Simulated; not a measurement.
Runs of the program on HfTeSe. Symmetry: P3m1, No. 156, trigonal system. Conventional cell: a = 3.884 Å, b = 3.884 Å, c = 6.770 Å, α = 90.00°, β = 90.00°, γ = 120.00°. Hf (site symmetry 3m) has 3 Se at 2.67 Å and 3 Te at 2.89 Å as nearest neighbours. Te (site symmetry 3m) is surrounded by 3 Hf at 2.89 Å. Around Se (site symmetry 3m) lie 3 Hf at 2.67 Å. The cell comes from a database or a generator and needn't be the stable form of this composition.

```tsv
potentials or basis	cutoff (eV)	basis error allowed	pressure (GPa)	largest force (eV/Å)
all-electron LAPW, inner shells corrected to Dirac's equation	255	0.002 eV/atom	-1.8	0.10
all-electron LAPW, non-relativistic	252	0.002 eV/atom	(a)	0.54
all-electron LAPW, scalar-relativistic	255	0.002 eV/atom	-1.8	0.10
all-electron PAW datasets made for the crystal	380	-	-1.8	0.10
```

Alike in all rows: task band structure; level PBEsol; no spin polarisation; cell as given; k mesh 8 × 8 × 4; smearing fermi-dirac 0.05 eV.

Question: Fill in the values left out.

Answer: (a) 0.0.

Caveats: this functional lacks dispersion, which binds the layers, so the pressure and a relaxed spacing across them are unreliable; relativity is left out, which matters for the heavier elements (some runs).

The runs don't all hold the same shells in valence.

Cost: 4 timed runs behind this (PBEsol band structure; inputs of 3 atoms) needed 38 to 56 s of wall time each, on 2 threads of Arm Neoverse V2. Launch command: `dft run input.yaml --threads 2 --pin off --max-ram 8192MiB --backend cpu --events-out ev --progress --plain --runs-dir out`. The hosts were shared, and the program was a development build.
